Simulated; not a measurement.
Runs of the program on TiAg. Symmetry: P4/nmm, No. 129, tetragonal system. The conventional cell has a = 2.904 Å, b = 2.904 Å, c = 8.133 Å, α = 90.00°, β = 90.00°, γ = 90.00°. Ag (site symmetry 4mm) is surrounded by 8 Ag at 2.90 to 2.91 Å and 4 Ti at 2.93 Å. Ti (site symmetry 4mm) has 8 Ti at 2.79 to 2.90 Å and 4 Ag at 2.93 Å as nearest neighbours. The cell comes from a database or a generator and needn't be the stable form of this composition.

```tsv
level	cell	cutoff (eV)	target pressure (GPa)	gap on the mesh (eV)	pressure (GPa)	relaxed volume (Å³/atom)	largest force (eV/Å)
PBEsol	relaxed to 2 GPa	420	2	none	2.0	-	-
PBEsol	relaxed	420	-	none	0.0	16.61	0.01
RPBE	relaxed	420	-	none	0.0	18.14	0.01
BLYP	relaxed	420	-	none	0.0	(a)	-
PBEsol	relaxed to 10 GPa	420	10	none	10.0	-	-
LDA	relaxed	420	-	none	0.0	16.01	-
PBEsol	relaxed to 5 GPa	420	5	none	5.0	-	-
PBE	relaxed	420	-	none	0.0	(b)	-
PBEsol	relaxed to 20 GPa	420	20	none	20.0	-	-
revPBE	relaxed	420	-	none	0.0	17.95	-
PBEsol	relaxed	420	0	none	0.0	16.61	0.01
r2SCAN	relaxed	500	-	none	0.0	17.14	-
```

Alike in all rows: task relaxation of cell and atoms; potentials or basis built-in PAW; no spin polarisation; k mesh 9 × 9 × 4; smearing fermi-dirac 0.05 eV.

Problem. Estimate the missing entries.

Solution. (a) 18.43; (b) 17.50.

Caveats: the plane-wave basis is chosen anew once the cell has moved, so the energies of steps on either side of that aren't comparable; the PAW data sets come from PBE, with cores solved anew for the run's functional, which leaves a small shift of forces and pressure (some runs).

A k mesh can miss the band edges, and the runs leave out spin-orbit coupling on Ag.

A gap of «none» marks a metal or a gap under the smearing width.

Wall-clock times with 4 atoms in the input: LDA cell relaxation, 15 s; RPBE cell relaxation, 16 s; PBE cell relaxation, 17 s; revPBE cell relaxation, 18 s; BLYP cell relaxation, 23 s; r2SCAN cell relaxation, 30 s; PBEsol cell relaxation (6 runs), 15 to 36 s each. They ran on 2 threads of Arm Neoverse N1 or Arm Neoverse V2. Launch command: `dft run input.yaml --threads 2 --pin off --max-ram 5632MiB --backend cpu --events-out ev --progress --plain --runs-dir out`. This isn't a like-for-like benchmark. The hosts were shared, and the program was a development build.
